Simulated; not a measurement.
**Calculated ¹⁸⁷Re NMR of the central transition for BaReH₉**

Cell: a Materials Project structure (computed, not necessarily an observed phase).

Space group Cmcm (No. 63); a = 5.6287, b = 8.4744, c = 9.7818 Å.

```csv
site,Wyckoff,site symmetry,x,y,z
Ba,4a,2/m..,0.0000,0.0000,0.0000
Re,4c,m2m,0.5000,0.1133,0.2500
H5,8f,m..,0.5000,0.9655,0.1301
H9,16h,1,0.6832,0.1854,0.3755
H17,8g,..m,0.7528,0.0076,0.2500
H21,4c,m2m,0.5000,0.3116,0.2500
```

One atom of each set is listed; the run and its k-mesh use a cell of 22 atoms with edges of 5.09, 5.09, 9.78 Å.

All values are calculated (DFT, r2SCAN, plane waves and PAW, scalar-relativistic, 500 eV cutoff, Γ-centred 6×6×3 k-points, Fermi–Dirac smearing 0.02 eV), not measured.

¹⁸⁷Re has I = 5/2 and Q = 2070 mb (Pyykkö 2018); at 23.5 T its Larmor frequency is ν₀ = 230.7 MHz (from the bare nuclear moment; shielding lowers the observed one by a per cent or two). Only the quadrupole interaction is simulated: positions count from each site's isotropic chemical shift, and shift anisotropy, dipolar and J coupling are left out.

(1) What does the ¹⁸⁷Re spectrum (static powder) show for each site?

Answers

(1) 

| site | first shell | C_Q (MHz) | η | P_Q (MHz) | δ_QIS (ppm) | breadth (kHz) |
| --- | --- | --- | --- | --- | --- | --- |
| Re | 9 H at 1.68–1.72 Å | -223 | 0.53 | 234 | -6153 | 9981 |

δ_QIS = −(ν_Q²/30ν₀²)[I(I+1) − 3/4](1 + η²/3) × 10⁶ ppm with ν_Q = 3|C_Q|/[2I(2I−1)]; it falls as 1/B₀² in ppm, and the breadth as 1/B₀ in kHz.

The largest force is 0.4 eV/Å, so the atoms aren't at the calculated equilibrium and relaxing them would move these values. Spin–orbit coupling is left out, which by the program's warning shifts gradients at and beside heavy atoms such as Re by some per cent, and by up to a factor of two.

The run took 47 s of wall time (47 s of CPU time) and 1.1 GiB at its peak, on 1 thread of Arm Neoverse V2 (aarch64; 8 cores open to the job, memory cap 2.5 GiB, no GPU), a shared host with a load of 0.5 a core.
